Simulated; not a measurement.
What is wrong with this input? (WO3)

Intended: WO3, PBE, plane waves and PAW. The input:

```yaml
crystal:
  lattice:
    - [5.3031, 0.0, 0.0]
    - [0.0, 5.3031, 0.0]
    - [0.0, 0.0, 3.9348]
  atoms:
    - { symbol: W, position: [0.5, 0.0, 0.9336] }
    - { symbol: W, position: [0.0, 0.5, 0.0664] }
    - { symbol: O, position: [0.25, 0.75, 0.0] }
    - { symbol: O, position: [0.75, 0.75, 0.0] }
    - { symbol: O, position: [0.75, 0.25, 0.0] }
    - { symbol: O, position: [0.25, 0.25, 0.0] }
    - { symbol: O, position: [0.5, 0.0, 0.494] }
    - { symbol: O, position: [0.0, 0.5, 0.506] }
basis:
  ecutwfc: 110
kpoints:
  mp_grid: { grid: [6, 6, 8] }
hamiltonian:
  xc: pbe
scf:
  occupations: { method: gaussian, width: 0.02 }
  max_iter: 66
output:
  forces: true
  stress: true
  eigenvalues: true
```

Command:

```bash
dft run input.yaml --threads 2 --pin off --max-ram 5120MiB --backend cpu --events-out ev --progress --plain --runs-dir out
```

Output, shortened (HF is the Harris–Foulkes energy, dr2 the density residual in eV):

```text
Warning: basis.ecutwfc = 110 eV is below the records' recommended 420 eV, and the density's cutoff is lower with it unless basis.ecutrho_ratio is high enough to keep the records' density cutoff: compare with a run at a higher cutoff
Pseudopotential: W, paw, valence charge 14, recommended cutoff 420 eV (normal)
Pseudopotential: O, paw, valence charge 6, recommended cutoff 420 eV (normal)
Crystal: 8 atoms, lattice volume = 110.658 Å³
Basis set: ecut = 110 eV, 307 PW (Γ), exchange–correlation on 40×40×30 points (8 copies of the dense FFT grid, shifted against one another)
Bands: 40, of which v1, the nominal top of the filled ones, is band 32 counted from 1 (31 counted from 0)
Symmetry: 16 space group operations
Space group: P4/nmm (ITA 129), of the structure as read, at distance tolerance 4.8e-5 Å
k-points: 50 of 288
Initial density: superposition of atomic densities, corrected by the library's trained network
SCF iter   1: HF=-23892.816517 eV  Δρ=5.16e-1  dr2=1.64e2
SCF iter   2: HF=-23807.352442 eV  Δρ=1.12e-1  dr2=1.28e1
SCF iter   3: HF=-23802.815217 eV  Δρ=3.23e-2  dr2=6.95e-1
automatic band count: iteration 3 solves 39 bands in place of 40: the levels show a gap, and the empty bands left out lie too high to hold charge; the band table lists the bands solved (type scf.n_extra_bands for more)
SCF iter   4: HF=-23802.674657 eV  Δρ=4.82e-3  dr2=3.61e-2
automatic band count: iteration 4 solves 38 bands in place of 39: the levels show a gap, and the empty bands left out lie too high to hold charge; the band table lists the bands solved (type scf.n_extra_bands for more)
   ...
automatic band count: iteration 5 solves 40 bands in place of 38: the levels no longer show a gap clear of their residuals, so the SCF keeps every band
SCF iter   8: HF=-23802.656861 eV  Δρ=1.17e-4  dr2=1.06e-5
SCF iter   9: HF=-23802.656860 eV  Δρ=4.51e-5  dr2=1.52e-6
SCF iter  10: F=-23802.656861 eV  HF=-23802.656861 eV  Δρ=7.83e-6  dr2=5.42e-8
SCF 1 converged in 10 iterations: F = -23802.656861 eV  dr2 = 5.42e-8
SCF converged after 10 iterations
Free energy (F): -23802.656861 eV
E sigma→0 (E₀):  -23802.656778 eV
Entropy (-TS):   -0.000167 eV (-0.021 meV/atom)
Fermi energy:    8.329837 eV
--- Forces (eV/Å), atoms counted from 1 ---
  atom   1  W     -0.00000000     0.00000000    -7.47730165
  atom   2  W     -0.00000000     0.00000000     7.47730165
  atom   3  O      0.00000000     0.00000000     0.00000000
  atom   4  O      0.00000000    -0.00000000     0.00000000
  atom   5  O      0.00000000    -0.00000000     0.00000000
  atom   6  O      0.00000000    -0.00000000     0.00000000
  atom   7  O      0.00000000     0.00000000     9.97589420
  atom   8  O      0.00000000     0.00000000    -9.97589420
--- Stress (GPa, compression-positive) ---
      -27.269609       0.000000       0.000000
        0.000000     -27.269609       0.000000
        0.000000       0.000000     -22.359782
  P = ⅓ Tr σ = -25.6330 GPa (-256.330 kbar)
```

Problem. The run converged, but its numbers aren't those of the intended crystal and state. Why?

Solution. The fault is a cutoff far under the potentials' need. The plane waves can't represent the pseudo-wavefunctions. The cure is the recommended cutoff.

Fix (which also takes the iteration limit of the reference run):

```diff
 basis:
-  ecutwfc: 110
+  ecutwfc: 420
 scf:
-  max_iter: 66
```

The mended run converges, with a pressure of 7.63 GPa, a gap on the mesh of 0.65 eV. The faulty run's energy lay 46.75 eV per atom higher.

The mended run took 16 s on 2 threads of Intel(R) Xeon(R) Processor @ 2.50GHz (Skylake/Cascade Lake), with other jobs on the host, peak memory 0.49 GiB.

This form isn't the usual stable structure of the compound.